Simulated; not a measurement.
How far is PAW off for SbAs?

```
CELL_PARAMETERS angstrom
1.98322 1.14501 3.72070
-1.98322 1.14501 3.72070
0.00000 -2.29003 3.72070
ATOMIC_POSITIONS crystal
Sb 0.50000 0.50000 0.50000
As 0.00000 0.00000 0.00000
```

Atom numbers follow the list: Sb1, As2.

The geometry is COD entry 9001315, unchecked; take it as a test cell. The listed cell was then made from it by scaling, straining or moving an atom.

No spin–orbit coupling, which matters for the heavy atoms here.

Levels of theory: DFT, PBE, PAW with the program's default frozen-core files, scalar-relativistic; DFT, PBE, all-electron LAPW, scalar-relativistic.

For PAW: a Γ-centred 10×10×10 k mesh, Fermi–Dirac smearing of 0.05 eV, cutoff 420 eV, no spin polarisation. LAPW targets a basis error of 0.5 meV/atom. The runs share mesh, smearing and spin set-up. Plane-wave (PAW) pressures include the program's estimate of the Pulay term.

Stress and pressure are positive in compression.

The change that made this cell: z strained by +3 % at fixed volume.

PAW results:

| quantity | PAW |
| --- | --- |
| pressure (GPa) | -1.34 |
| stress xx (GPa) | 0.62 |
| stress zz (GPa) | -5.27 |

Task: What does all-electron LAPW give for the same quantities?

Result: 
```json
{"quantity": "pressure (GPa)", "LAPW": "-1.33"}
{"quantity": "stress xx (GPa)", "LAPW": "0.63"}
{"quantity": "stress zz (GPa)", "LAPW": "-5.26"}
```

Of two timed runs behind this (inputs of 2 atoms), the shorter took 8.6 s of wall time and the longer 33 s, on one thread (processor not recorded). The program was a development build.
